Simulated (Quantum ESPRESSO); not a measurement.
# In2Au (Fm-3m) in Quantum ESPRESSO: settings compared, part 2 of 3

Quantum ESPRESSO 7.5.

## (3) Energy-loss spectrum, PBEsol

pw.in reads:

```
&CONTROL
  calculation = 'scf'
  prefix = 'pwscf'
  outdir = './tmp'
  pseudo_dir = './pseudo'
  tprnfor = .true.
  tstress = .true.
  disk_io = 'low'
/
&SYSTEM
  ibrav = 0
  nat = 3
  ntyp = 2
  ecutwfc = 76
  nbnd = 31
  input_dft = 'pbesol'
  occupations = 'smearing'
  smearing = 'mv'
  degauss = 0.00999582
/
&ELECTRONS
  conv_thr = 6d-10
  electron_maxstep = 120
  mixing_beta = 0.5
/
ATOMIC_SPECIES
Au   196.9666 Au.upf
In   114.8180 In.upf
CELL_PARAMETERS angstrom
   0.0000000000    3.2510000000    3.2510000000
   3.2510000000    0.0000000000    3.2510000000
   3.2510000000    3.2510000000    0.0000000000
ATOMIC_POSITIONS crystal
Au     0.0000000000    0.0000000000    0.0000000000
In     0.7500000000    0.7500000000    0.7500000000
In     0.2500000000    0.2500000000    0.2500000000
K_POINTS automatic
3 3 3 0 0 0
```

scf2.in reads:

```
&CONTROL
  calculation = 'scf'
  prefix = 'pwscf'
  outdir = './tmp'
  pseudo_dir = './pseudo'
  tprnfor = .true.
  tstress = .true.
  disk_io = 'low'
/
&SYSTEM
  ibrav = 0
  nat = 3
  ntyp = 2
  ecutwfc = 76
  nbnd = 31
  input_dft = 'pbesol'
  occupations = 'smearing'
  smearing = 'mv'
  degauss = 0.00999582
/
&ELECTRONS
  conv_thr = 1d-11
  electron_maxstep = 120
  mixing_beta = 0.5
  startingpot = 'file'
  startingwfc = 'file'
/
ATOMIC_SPECIES
Au   196.9666 Au.upf
In   114.8180 In.upf
CELL_PARAMETERS angstrom
   0.0000000000    3.2510000000    3.2510000000
   3.2510000000    0.0000000000    3.2510000000
   3.2510000000    3.2510000000    0.0000000000
ATOMIC_POSITIONS crystal
Au     0.0000000000    0.0000000000    0.0000000000
In     0.7500000000    0.7500000000    0.7500000000
In     0.2500000000    0.2500000000    0.2500000000
K_POINTS automatic
3 3 3 0 0 0
```

eels.in reads:

```
&LR_INPUT
  prefix = 'pwscf'
  outdir = './tmp'
  restart_step = 5000
  restart = .false.
/
&LR_CONTROL
  calculator = 'lanczos'
  approximation = 'TDDFT'
  q1 = 0
  q2 = 0
  q3 = 0.5853856688
  itermax = 200
/
```

spectrum.in reads:

```
&LR_INPUT
  prefix = 'pwscf'
  outdir = './tmp'
  eels = .true.
  itermax0 = 200
  itermax = 20000
  extrapolation = 'osc'
  epsil = 0.05
  units = 1
  start = 0
  end = 40
  increment = 0.2
/
```

Potentials or basis: PseudoDojo 0.4.1 SR PBE standard.

Command:

```console
$ OMP_NUM_THREADS=1 pw.x -in pw.in > pw.out
$ OMP_NUM_THREADS=1 pw.x -in scf2.in > scf2.out
$ OMP_NUM_THREADS=1 turbo_eels.x -in eels.in > eels.out
$ OMP_NUM_THREADS=1 turbo_spectrum.x -in spectrum.in > spectrum.out
```

pw.out:

```text
This program is part of the open-source Quantum ESPRESSO suite
     for quantum simulation of materials; please cite
         "P. Giannozzi et al., J. Phys.:Condens. Matter 21 395502 (2009);
         "P. Giannozzi et al., J. Phys.:Condens. Matter 29 465901 (2017);
         "P. Giannozzi et al., J. Chem. Phys. 152 154105 (2020);
     in publications or presentations arising from this work. More details at

     IMPORTANT: XC functional enforced from input :
     Exchange-correlation= PBESOL
                           (   1   4  10   8   0   0   0)
     Any further DFT definition will be discarded
     Please, verify this is what you really want

     Message from routine setup:
     using ibrav=0 with symmetry is DISCOURAGED, use correct ibrav instead

     G-vector sticks info
     --------------------
     sticks:   dense  smooth     PW     G-vecs:    dense   smooth      PW
     Sum        1573    1573    439                41391    41391    6081

     Using Slab Decomposition

     bravais-lattice index     =            0
     lattice parameter (alat)  =       8.6882  a.u.
     unit-cell volume          =     463.7431 (a.u.)^3
     number of atoms/cell      =            3
     number of atomic types    =            2
     number of electrons       =        45.00
     number of Kohn-Sham states=           31
     kinetic-energy cutoff     =      76.0000  Ry
     charge density cutoff     =     304.0000  Ry
     scf convergence threshold =      6.0E-10
     mixing beta               =       0.5000
     number of iterations used =            8  plain     mixing
     Exchange-correlation= PBESOL
                           (   1   4  10   8   0   0   0)

     celldm(1)=   8.688220  celldm(2)=   0.000000  celldm(3)=   0.000000
     celldm(4)=   0.000000  celldm(5)=   0.000000  celldm(6)=   0.000000

     crystal axes: (cart. coord. in units of alat)
               a(1) = (   0.000000   0.707107   0.707107 )
               a(2) = (   0.707107   0.000000   0.707107 )
               a(3) = (   0.707107   0.707107   0.000000 )

     reciprocal axes: (cart. coord. in units 2 pi/alat)
               b(1) = ( -0.707107  0.707107  0.707107 )
               b(2) = (  0.707107 -0.707107  0.707107 )
               b(3) = (  0.707107  0.707107 -0.707107 )

[... 39 lines left out ...]
                       cart. coord. in units 2pi/alat
        k(    1) = (   0.0000000   0.0000000   0.0000000), wk =   0.0740741
        k(    2) = (   0.2357023   0.2357023  -0.2357023), wk =   0.5925926
        k(    3) = (   0.4714045   0.0000000  -0.0000000), wk =   0.4444444
        k(    4) = (  -0.0000000  -0.4714045   0.4714045), wk =   0.8888889

     Dense  grid:    41391 G-vectors     FFT dimensions: (  50,  50,  50)

     Initial potential from superposition of free atoms

     starting charge      44.9921, renormalised to      45.0000
     Starting wfcs are   28 randomized atomic wfcs +    3 random wfcs

     Self-consistent Calculation

     iteration #  1     ecut=    76.00 Ry     beta= 0.50
     Davidson diagonalization with overlap
     ethr =  1.00E-02,  avg # of iterations =  4.5

     Threshold (ethr) on eigenvalues was too large:
     Diagonalizing with lowered threshold

     Davidson diagonalization with overlap
     ethr =  5.47E-04,  avg # of iterations =  1.2

     total energy              =    -561.05380175 Ry
     estimated scf accuracy    <       0.25422476 Ry
[... 73 lines left out ...]
     iteration # 10     ecut=    76.00 Ry     beta= 0.50
     Davidson diagonalization with overlap
     ethr =  1.40E-12,  avg # of iterations =  2.0
     Minimization algorithm failed to find Fermi energy: reverting to bisection
     Possible cause: smearing is larger than the electronic band-gap.

     End of self-consistent calculation

          k = 0.0000 0.0000 0.0000 (  5065 PWs)   bands (ev):

   -93.4309 -44.7987 -44.7987 -44.7987  -1.7689  -1.7689  -1.6171  -1.6171
    -1.6171  -1.3355  -1.3355  -1.3355  -1.1284  -1.1284   3.0118   7.3858
     7.3858   7.3858   8.2542   8.2542  13.3538  16.1656  16.1656  16.1656
    16.8102  16.8102  16.8102  17.2527  18.6363  18.6363  18.6363

          k = 0.2357 0.2357-0.2357 (  5159 PWs)   bands (ev):

   -93.4309 -44.7989 -44.7987 -44.7987  -1.6142  -1.6142  -1.5870  -1.5438
    -1.5438  -1.4014  -1.4014  -1.3921  -1.2952  -1.2952   4.2595   6.8002
     7.6162   7.6162   8.2095   8.2095   9.7627  14.2709  14.2709  14.5926
    16.2962  16.9147  16.9147  19.5975  20.6953  20.6953  25.1320

          k = 0.4714 0.0000-0.0000 (  5193 PWs)   bands (ev):

   -93.4309 -44.7989 -44.7987 -44.7987  -1.7284  -1.6879  -1.5109  -1.5109
    -1.4998  -1.4668  -1.4180  -1.4180  -1.3094  -1.1348   4.7872   6.7395
     7.8266   7.8266   7.8947   8.2344  10.5531  11.9737  11.9737  12.8611
    15.7697  20.4651  20.4651  20.7311  22.4867  22.9735  23.4787

          k =-0.0000-0.4714 0.4714 (  5202 PWs)   bands (ev):

   -93.4309 -44.7989 -44.7988 -44.7987  -1.6180  -1.5979  -1.5871  -1.5237
    -1.4921  -1.4369  -1.4304  -1.3761  -1.3325  -1.3080   5.9573   6.6335
     7.5942   7.9640   8.0701   8.0864   9.1464   9.5204  12.4151  14.4498
    18.6552  18.7649  19.0112  20.3537  21.5011  21.9872  24.2009

     the Fermi energy is    12.9617 ev

!    total energy              =    -561.14759844 Ry
     estimated scf accuracy    <          9.4E-11 Ry
     smearing contrib. (-TS)   =       0.00005710 Ry
     internal energy E=F+TS    =    -561.14765554 Ry

     The total energy is F=E-TS. E is the sum of the following terms:
     one-electron contribution =    -207.63280932 Ry
     hartree contribution      =     132.93786429 Ry
     xc contribution           =    -131.16164634 Ry
     ewald contribution        =    -355.29106416 Ry

     convergence has been achieved in  10 iterations

     Forces acting on atoms (cartesian axes, Ry/au):

     atom    1 type  1   force =    -0.00000000    0.00000000   -0.00000000
     atom    2 type  2   force =     0.00000000   -0.00000000    0.00000000
     atom    3 type  2   force =    -0.00000000    0.00000000   -0.00000000

     Total force =     0.000000     Total SCF correction =     0.000000

     Computing stress (Cartesian axis) and pressure

          total   stress  (Ry/bohr**3)                   (kbar)     P=       11.39
   0.00007744  -0.00000000  -0.00000000           11.39       -0.00       -0.00
  -0.00000000   0.00007744   0.00000000           -0.00       11.39        0.00
  -0.00000000   0.00000000   0.00007744           -0.00        0.00       11.39

=------------------------------------------------------------------------------=
   JOB DONE.
=------------------------------------------------------------------------------=
```

scf2.out:

```text
This program is part of the open-source Quantum ESPRESSO suite
     for quantum simulation of materials; please cite
         "P. Giannozzi et al., J. Phys.:Condens. Matter 21 395502 (2009);
         "P. Giannozzi et al., J. Phys.:Condens. Matter 29 465901 (2017);
         "P. Giannozzi et al., J. Chem. Phys. 152 154105 (2020);
[... 188 lines left out ...]
  -0.00000000   0.00007729   0.00000000           -0.00       11.37        0.00
   0.00000000   0.00000000   0.00007729            0.00        0.00       11.37

=------------------------------------------------------------------------------=
   JOB DONE.
=------------------------------------------------------------------------------=
```

eels.out:

```text
This program is part of the open-source Quantum ESPRESSO suite
     for quantum simulation of materials; please cite
         "P. Giannozzi et al., J. Phys.:Condens. Matter 21 395502 (2009);
         "P. Giannozzi et al., J. Phys.:Condens. Matter 29 465901 (2017);
         "P. Giannozzi et al., J. Chem. Phys. 152 154105 (2020);
     in publications or presentations arising from this work. More details at

[... 526 lines left out ...]
     gamma(00000200)= 41.520777
     z1=       1 -0.304622064970079E-01  0.430316307823250E-10
     End of Lanczos iterations

     Finished linear response calculation...

     US routines

     EELS routines

=------------------------------------------------------------------------------=
   JOB DONE.
=------------------------------------------------------------------------------=
```

What came out:

```yaml
Free_energy: -7634.8020 eV
Pressure: 1.1 GPa
Band_gap_on_the_k_mesh: none (metal or under the smearing width)
Peak_of_the_energy-loss_function: 18.4 eV
```

Levels at points of the mesh, in eV from the Fermi level:
```
           k point  band 18  band 19  band 20  band 21  band 22  band 23  band 24  band 25  band 26  band 27
(0.00, 0.00, 0.00)    -5.58    -4.71    -4.71     0.39     3.20     3.20     3.20     3.85     3.85     3.85
```

Energy-loss function at q = [0.0, 0.0, 0.8] (Å⁻¹, cartesian):
| energy (eV) | loss |
| --- | --- |
| 0.0 | 0.000 |
| 1.8 | 0.006 |
| 3.4 | 0.013 |
| 5.2 | 0.025 |
| 7.0 | 0.062 |
| 8.6 | 0.212 |
| 10.4 | 0.396 |
| 12.2 | 0.552 |
| 13.8 | 0.673 |
| 15.6 | 0.781 |
| 17.4 | 0.841 |
| 19.0 | 0.848 |
| 20.8 | 0.807 |
| 22.4 | 0.741 |
| 24.2 | 0.653 |
| 26.0 | 0.566 |
| 27.6 | 0.495 |
| 29.4 | 0.429 |
| 31.2 | 0.376 |
| 32.8 | 0.341 |
| 34.6 | 0.314 |
| 36.4 | 0.299 |
| 38.0 | 0.295 |
| 39.8 | 0.300 |

Caveat: the k mesh is coarse (spacing up to 0.56 Å⁻¹), so the values aren't converged; the potentials were made for another functional, which shifts forces and pressure; the Lanczos chain is short for so many electrons, so humps in the spectrum may be artefacts. Spin-orbit coupling is left out, which matters for the levels of Au.

## (4) Phonons, LDA

Edit pw.in of step 3 so:

```diff
@@ -13,8 +13,8 @@
   ntyp = 2
-  ecutwfc = 76
-  nbnd = 31
-  input_dft = 'pbesol'
+  ecutwfc = 45
+  ecutrho = 360
+  nbnd = 27
   occupations = 'smearing'
   smearing = 'mv'
-  degauss = 0.00999582
+  degauss = 0.01999163
 /
@@ -26,4 +26,4 @@
 ATOMIC_SPECIES
-Au   196.9666 Au.upf
-In   114.8180 In.upf
+Au   196.9666 au_lda_v1.uspp.F.UPF
+In   114.8180 in_lda_v1.4.uspp.F.UPF
 CELL_PARAMETERS angstrom
@@ -37,2 +37,2 @@
 K_POINTS automatic
-3 3 3 0 0 0
+7 7 7 0 0 0
```

relax.in reads:

```
&CONTROL
  calculation = 'vc-relax'
  prefix = 'pwscf'
  outdir = './tmp'
  pseudo_dir = './pseudo'
  tprnfor = .true.
  tstress = .true.
  disk_io = 'low'
  nstep = 40
  forc_conv_thr = 0.0001
  etot_conv_thr = 1d-06
/
&SYSTEM
  ibrav = 0
  nat = 3
  ntyp = 2
  ecutwfc = 45
  ecutrho = 360
  nbnd = 27
  occupations = 'smearing'
  smearing = 'mv'
  degauss = 0.01999163
/
&ELECTRONS
  conv_thr = 6d-10
  electron_maxstep = 120
  mixing_beta = 0.5
/
&IONS
  ion_dynamics = 'bfgs'
/
&CELL
  cell_dynamics = 'bfgs'
  press = 0
  press_conv_thr = 0.2
/
ATOMIC_SPECIES
Au   196.9666 au_lda_v1.uspp.F.UPF
In   114.8180 in_lda_v1.4.uspp.F.UPF
CELL_PARAMETERS angstrom
   0.0000000000    3.2510000000    3.2510000000
   3.2510000000    0.0000000000    3.2510000000
   3.2510000000    3.2510000000    0.0000000000
ATOMIC_POSITIONS crystal
Au     0.0000000000    0.0000000000    0.0000000000
In     0.7500000000    0.7500000000    0.7500000000
In     0.2500000000    0.2500000000    0.2500000000
K_POINTS automatic
7 7 7 0 0 0
```

scf2.in reads:

```
&CONTROL
  calculation = 'scf'
  prefix = 'pwscf'
  outdir = './tmp'
  pseudo_dir = './pseudo'
  tprnfor = .true.
  tstress = .true.
  disk_io = 'low'
/
&SYSTEM
  ibrav = 0
  nat = 3
  ntyp = 2
  ecutwfc = 45
  ecutrho = 360
  nbnd = 27
  occupations = 'smearing'
  smearing = 'mv'
  degauss = 0.01999163
/
&ELECTRONS
  conv_thr = 1d-13
  electron_maxstep = 120
  mixing_beta = 0.5
  startingpot = 'file'
  startingwfc = 'file'
/
ATOMIC_SPECIES
Au   196.9666 au_lda_v1.uspp.F.UPF
In   114.8180 in_lda_v1.4.uspp.F.UPF
CELL_PARAMETERS angstrom
   0.0000000000    3.2250320075    3.2250320075
   3.2250320075    0.0000000000    3.2250320075
   3.2250320075    3.2250320075    0.0000000000
ATOMIC_POSITIONS crystal
Au     0.0000000000    0.0000000000    0.0000000000
In     0.7500000000    0.7500000000    0.7500000000
In     0.2500000000    0.2500000000    0.2500000000
K_POINTS automatic
7 7 7 0 0 0
```

ph.in reads:

```
phonons of In2Au
&INPUTPH
  prefix = 'pwscf'
  outdir = './tmp'
  tr2_ph = 1d-16
  fildyn = 'dyn'
  niter_ph = 60
  alpha_mix(1) = 0.4
/
0.0000000000 0.0000000000 0.0000000000
```

dynmat.in reads:

```
&INPUT
  fildyn = 'dyn'
  asr = 'crystal'
  filout = 'dynmat.disp'
  fileig = 'dynmat.eig'
/
```

Potentials or basis: GBRV 1.5 LDA.

Command:

```console
$ OMP_NUM_THREADS=1 pw.x -in pw.in > pw.out
$ OMP_NUM_THREADS=1 pw.x -in relax.in > relax.out
$ OMP_NUM_THREADS=1 pw.x -in scf2.in > scf2.out
$ OMP_NUM_THREADS=1 ph.x -in ph.in > ph.out
$ OMP_NUM_THREADS=1 dynmat.x -in dynmat.in > dynmat.out
```

pw.out:

```text
This program is part of the open-source Quantum ESPRESSO suite
     for quantum simulation of materials; please cite
[... 9 lines left out ...]
     --------------------
     sticks:   dense  smooth     PW     G-vecs:    dense   smooth      PW
     Sum        1891     931    283                53497    18907    3119

     Using Slab Decomposition

     bravais-lattice index     =            0
     lattice parameter (alat)  =       8.6882  a.u.
     unit-cell volume          =     463.7431 (a.u.)^3
     number of atoms/cell      =            3
     number of atomic types    =            2
     number of electrons       =        37.00
     number of Kohn-Sham states=           27
     kinetic-energy cutoff     =      45.0000  Ry
     charge density cutoff     =     360.0000  Ry
     scf convergence threshold =      6.0E-10
     mixing beta               =       0.5000
[... 287 lines left out ...]
    -2.9933  -2.8519   2.8868   5.0744   5.9718   6.1099   6.4175   6.5934
     8.9311   9.2229  11.2329  13.2866  15.4017  15.5465  17.1931  18.4784
    19.2407  21.3932  21.7717
[... 17 lines left out ...]
    -3.2793  -3.2764  -3.2663  -3.1940  -3.1201  -3.1104  -3.0765  -3.0169
    -2.9834  -2.9407   4.6320   4.9017   5.8663   6.1535   6.3829   6.6959
     7.3109   7.7204   9.6350  13.8554  15.8215  16.4625  17.7566  19.3437
    20.8100  21.6622  22.7723

     the Fermi energy is    11.4077 ev

!    total energy              =    -381.20522443 Ry
     estimated scf accuracy    <          1.6E-11 Ry
     smearing contrib. (-TS)   =      -0.00096332 Ry
     internal energy E=F+TS    =    -381.20426111 Ry

     The total energy is F=E-TS. E is the sum of the following terms:
     one-electron contribution =     -81.73608807 Ry
     hartree contribution      =      75.67109991 Ry
     xc contribution           =    -136.55467475 Ry
     ewald contribution        =    -238.58459819 Ry

     convergence has been achieved in  11 iterations

     Forces acting on atoms (cartesian axes, Ry/au):

     atom    1 type  1   force =     0.00000000    0.00000000    0.00000000
     atom    2 type  2   force =    -0.00000000    0.00000000   -0.00000000
     atom    3 type  2   force =     0.00000000   -0.00000000    0.00000000

     Total force =     0.000000     Total SCF correction =     0.000000

     Computing stress (Cartesian axis) and pressure

          total   stress  (Ry/bohr**3)                   (kbar)     P=      -18.13
  -0.00012326   0.00000000   0.00000000          -18.13        0.00        0.00
   0.00000000  -0.00012326   0.00000000            0.00      -18.13        0.00
   0.00000000   0.00000000  -0.00012326            0.00        0.00      -18.13

=------------------------------------------------------------------------------=
   JOB DONE.
=------------------------------------------------------------------------------=
```

What came out:

- Free energy: -5186.5629 eV
- Relaxed volume: 22.36 Å³/atom
- Relaxed cell: a = 4.561 Å, b = 4.561 Å, c = 4.561 Å, α = 60.00°, β = 60.00°, γ = 60.00°
- Space group after relaxing (to 0.05 Å): Fm-3m (No. 225)
- Pressure after relaxing: -0.1 GPa
- Band gap on the k mesh: none (metal or under the smearing width)
- Highest phonon frequency at Γ: 128 cm⁻¹

The path:
| step | energy change (eV) | largest force (eV/Å) | pressure (GPa) | volume (Å³) |
| --- | --- | --- | --- | --- |
| 1 | 0.0000 | 0.0000 | -1.81 | 68.72 |
| 2 | -0.0058 | 0.0000 | -1.14 | 68.09 |
| 3 | -0.0092 | 0.0000 | -0.07 | 67.14 |
| 4 | -0.0092 | 0.0000 | 0.00 | 67.09 |

Final structure:
```yaml
crystal:
  lattice:
    - [0.00000, 3.22503, 3.22503]
    - [3.22503, 0.00000, 3.22503]
    - [3.22503, 3.22503, 0.00000]
  atoms:
    - { symbol: Au, position: [0.00000, 0.00000, 0.00000] }
    - { symbol: In, position: [0.75000, 0.75000, 0.75000] }
    - { symbol: In, position: [0.25000, 0.25000, 0.25000] }
```

Phonon frequencies in cm⁻¹ (negative: imaginary):
```csv
q point,frequencies
"(0.000, 0.000, 0.000)",-7 -7 -7 120 120 120 128 128 128
```

Optical modes at Γ, degenerate ones joined:
```csv
cm⁻¹,components,symmetry,active in
120,3,T2g,Raman
128,3,T1u,IR
```

(Part 2 of 3 ends here.)
